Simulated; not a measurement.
**InBi: a single-point run**

The task is a single-point run on InBi. The structure is shown as the input types it.

The COD entry's cell or inner coordinates are ideal or old and differ from later refinements, so a difference from it is no clean test against experiment.

Computed with an electronic-structure code (DFT, PBE, all-electron LAPW, scalar-relativistic, unless a step's input says otherwise).

### 1 The starting structure

It takes space group P4/nmm (No. 129, tetragonal). Conventional cell: a = 9.580 Å, b = 9.580 Å, c = 9.306 Å, α = 90.00°, β = 90.00°, γ = 90.00°.

Coordinates:

```
In Bi
1.0
     9.57999    0.00000    0.00000
     0.00000    9.57999    0.00000
     0.00000    0.00000    9.30639
In Bi
2 2
Direct
  0.00000 0.00000 0.00000
  0.50000 0.50000 0.00000
  0.00000 0.50000 0.38550
  0.50000 0.00000 0.61450
```

### 2 The run

input.yaml reads:

```yaml
crystal:
  lattice:
    - [9.57999472, 0.0, 0.0]
    - [0.0, 9.57999472, 0.0]
    - [0.0, 0.0, 9.30639069]
  atoms:
    - { symbol: In, position: [0.0, 0.0, 0.0] }
    - { symbol: In, position: [0.5, 0.5, 0.0] }
    - { symbol: Bi, position: [0.0, 0.5, 0.3855] }
    - { symbol: Bi, position: [0.5, 0.0, 0.6145] }
kpoints:
  mp_grid: { grid: [8, 8, 9] }
scf:
  occupations: { method: fermi_dirac, width: 0.05 }
  max_iter: 50
hamiltonian:
  xc: pbe
  pseudopotentials: { kind: all_electron, lapw: { basis_error: 0.001 } }
output:
  forces: true
  stress: true
  eigenvalues: true
```

Started as:

```console
$ dft run input.yaml --threads 1 --pin off --max-ram 4096MiB --backend cpu --events-out ev --progress --plain --runs-dir out
```

What happens when this is run?

The run converged and reported no error. That alone doesn't make the input a sound one.

All or some distances are much too long for bonding. The shortest distance in the input is 5.98 Å, between atoms 1 (In) and 3 (Bi).

Fix: restore the intended geometry.

Of two timed runs behind this (inputs of 4 atoms), the shorter took 80 s of wall time and the longer 3.5 min, on one thread of AMD EPYC (Zen 3). The hosts were shared, so the times are rough. The program was a development build.
